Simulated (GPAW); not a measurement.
The system is TiNi.

```xyz
2
Lattice="2.9881 0.0000 0.0000 0.0000 2.9881 0.0000 0.0000 0.0000 2.9881" Properties=species:S:1:pos:R:3 pbc="T T T"
Ni    0.0000    0.0000    0.0000
Ti    1.4940    1.4940    1.4940
```

The cell comes from a database or a generator and needn't be the stable form of this composition.

```yaml
Program: GPAW 26.7.0
Task: single point
Functional: PBE
Potentials_or_basis: GPAW PAW data sets (gpaw-data 1.2.1)
Cutoff: 600 eV
Basis: pw
k_mesh: 9 × 9 × 9
Occupations: fermi-dirac, width 0.05 eV
Spin: collinear spin, ferromagnetic start
Starting_moments: "[1.0, 1.0] μB"
```

On this cell: pressure 4.0 GPa; largest force zero by symmetry; net moment 0.00 μB per cell; band gap on the k mesh none (metal or under the smearing width).

The same run follows on a disturbed copy (atoms moved at random, drawn with an rms of 0.05 Å):

```
Ni Ti
1.0
     2.98807    0.00000    0.00000
     0.00000    2.98807    0.00000
     0.00000    0.00000    2.98807
Ni Ti
1 1
Direct
  0.98114 0.00126 0.98664
  0.50187 0.49515 0.50955
```

Problem. What does the disturbed cell give?

Solution. The energy (extrapolated to zero smearing) moves by +10.4 meV/atom; pressure 4.5 GPa; largest force 0.436 eV/Å; net moment 0.00 μB per cell; band gap on the k mesh none (metal or under the smearing width).

Forces on the atoms (eV/Å):
```
Ni   0.287 -0.085  0.317
Ti  -0.287  0.085 -0.317
```

Stress tensor (GPa, compression positive):
```
 4.48 -0.04  0.14
-0.04  4.65 -0.04
 0.14 -0.04  4.44
```

Caveats: the stock nickel data set gives pressures a few GPa off other programs.

Time and hardware: of two timed runs behind this (PBE single point; inputs of 2 atoms), the shorter took 91 s of wall time and the longer 10 min, on one thread of AMD EPYC 7R43 (Zen 3) or Arm Neoverse V1. The hosts were shared, so the times are rough.
